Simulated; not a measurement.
## MoS2: the effect of functional

Slab: MoS2, a slab with vacuum.

```
Mo S
1.0
     3.18454    0.00000    0.00000
    -1.59227    2.75789    0.00000
     0.00000    0.00000   21.67053
Mo S
2 4
Direct
  0.33333 0.66667 0.85116
  0.66667 0.33333 0.14884
  0.66667 0.33333 0.77963
  0.33333 0.66667 0.07725
  0.66667 0.33333 0.92275
  0.33333 0.66667 0.22037
```

Alike in all runs:

- Program: an electronic-structure code
- Task: band structure
- Potentials or basis: all-electron LAPW, scalar-relativistic
- Basis error allowed: 0.002 eV/atom
- k mesh: 10 × 10 × 2
- Occupations: fermi-dirac, width 0.05 eV
- Spin: no spin polarisation

```tsv
functional	cutoff	gap on the mesh (eV)	largest force (eV/Å)
PBEsol	241 eV (chosen from the basis error)	?	?
LDA	242 eV (chosen from the basis error)	1.36	0.38
r2SCAN	241 eV (chosen from the basis error)	1.47	0.03
```

Task: What does the run with functional PBEsol give?

Result: gap on the mesh 1.38 eV; largest force 0.13 eV/Å.

A k mesh can miss the band edges.

Wall time of the runs with 6 atoms in the input: LDA band structure, 48 s; PBEsol band structure, 49 s; r2SCAN band structure, 51 s. They ran on 4 threads of Arm Neoverse V1. This isn't a like-for-like benchmark. The hosts were shared, so the times are rough. The program was a development build.
